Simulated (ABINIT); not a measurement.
The system is CuI.

```
I Cu
1.0
     4.31000    0.00000    0.00000
    -2.15500    3.73257    0.00000
     0.00000    0.00000    7.09000
I Cu
2 2
Direct
  0.66667 0.33333 0.88500
  0.33333 0.66667 0.38500
  0.66667 0.33333 0.50000
  0.33333 0.66667 0.00000
```

Measurements of this composition are mostly on another form, of space group No. 216.

Base run:

| Item | Value |
| --- | --- |
| Program | ABINIT 10.8.3 (patched build) |
| Functional | PBEsol |
| Potentials or basis | PseudoDojo NC SR PBEsol v0.4.1 standard |
| Cutoff | 1252 eV |
| k mesh | 7 × 7 × 4 |
| Occupations | fermi-dirac, width 0.05 eV |
| Spin | no spin polarisation |

Its results: band gap on the k mesh 0.97 eV, direct; pressure -3.0 GPa; largest force 0.136 eV/Å.

Q: The run is repeated on the same cell with these changes: functional from PBEsol to LDA; potentials or basis from PseudoDojo NC SR PBEsol v0.4.1 standard to JTH PAW LDA v2.0; cutoff from 1252 eV to 707 eV. What comes out?

A: Band gap on the k mesh 0.91 eV, direct; pressure -4.6 GPa; largest force 0.126 eV/Å.

Caveats: spin-orbit coupling is left out, which moves the levels of the heavy elements.

Wall times with 4 atoms in the input: LDA band structure, 83 s; PBEsol single point, 2.2 min. They ran on 4 MPI ranks of Intel Xeon 6975P-C (Granite Rapids). Launch command: `mpirun --bind-to none -np 4 abinit run.abi > log 2>&1`. Each time covers all that its run computed. The hosts were shared with other jobs.
